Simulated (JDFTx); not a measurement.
TiRh under changes of volume

One of the cells (14.955 Å³/atom); the others are scaled copies at fixed shape and fractional positions:

```
Rh Ti
1.0
     2.98800    0.00000    0.00000
     0.00000    2.98800    0.00000
     0.00000    0.00000    3.35000
Rh Ti
1 1
Direct
  0.00000 0.00000 0.00000
  0.50000 0.50000 0.50000
```

* Program: JDFTx 1.7.0 (patched build)
* Functional: PBEsol
* Potentials or basis: PseudoDojo-SR-PBEsol-0.4.1-standard with smoothed tails
* Cutoff: 1197 eV
* Density cutoff: 9578 eV
* k mesh: 9 × 9 × 8
* Occupations: fermi-dirac, width 0.05 eV
* Spin: no spin polarisation

```csv
volume (Å³/atom),energy over the lowest point (meV/atom),pressure (GPa)
14.057,?,?
14.356,0.00,1.4
14.656,1.37,-2.8
14.955,10.25,-6.6
15.254,25.87,-10.1
15.553,47.50,-13.1
15.852,74.49,-15.8
```

What does the run at 14.057 Å³/atom give?

Energy over the lowest point 7.04 meV/atom; pressure 6.2 GPa.

Worked out: A Birch-Murnaghan fit of order 3 (a polynomial in V^(-2/3)) to the other rows has its minimum at 14.45 Å³/atom with B0 = V·E''(V) = 210 GPa and B' = 4.4 at fixed shape and positions, which overstates the stiffness. It gives 7.08 meV/atom at 14.057 Å³/atom, against the run's 7.04, and -dE/dV = 6.2 GPa, against 6.2.

Energies are extrapolated to zero smearing.

Timing: 7 timed runs behind this (PBEsol equation of state; inputs of 2 atoms) took 87 s to 1.8 min of wall time each (median 88 s), on one thread of AMD EPYC 9R45 (Zen 5). Launch command: `jdftx -c 1 -i TiRh.in -o TiRh.out`. The hosts were shared with other jobs, which can slow a run.
